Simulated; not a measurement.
Space group Im-3 (No. 204). a = 7.473 Å, b = 7.473 Å, c = 7.473 Å, α = 90.00°, β = 90.00°, γ = 90.00°
```
atom site symmetry x y z
  Mn    2a m-3.  0.0000  0.0000  0.0000
  Al   24g m..  0.3143  0.5000  0.8049
```

Equation of state of this MnAl₁₂ structure (not necessarily the ground state), with shape and atoms relaxed at each volume where symmetry leaves them free. It has no gap at any of these volumes. Theory: DFT PBE, scalar-relativistic, plane waves, PAW.

Settings: cutoff 420 eV, Γ-centred mesh 8×8×8 on the computed 13-atom cell, Gaussian smearing of 0.10 eV; no spin polarisation.

| V (Å³/atom) | E − E(largest V) (meV/atom) | P (GPa) |
| --- | --- | --- |
| 14.124 | 44.36 | 15.41 |
| 14.606 | 5.57 | 10.59 |
| 15.087 | -19.85 | 6.48 |
| 15.569 | -33.88 | 2.99 |
| 16.050 | -38.21 | 0.01 |
| 16.532 | -34.30 | -2.51 |
| 17.014 | -23.43 | -4.63 |
| 17.656 | 0.00 | -6.93 |

Question: Fit a third-order Birch–Murnaghan equation to E(V).

Answer: V0 = 16.05 Å³/atom, B0 = 91 GPa, B0' = 4.4.

Spin polarisation was left out, and a magnetic state may lie lower.

Cost: 8 runs of about 14 core-minutes in all, on Intel Xeon Processor @ 2.70GHz (shared hosts).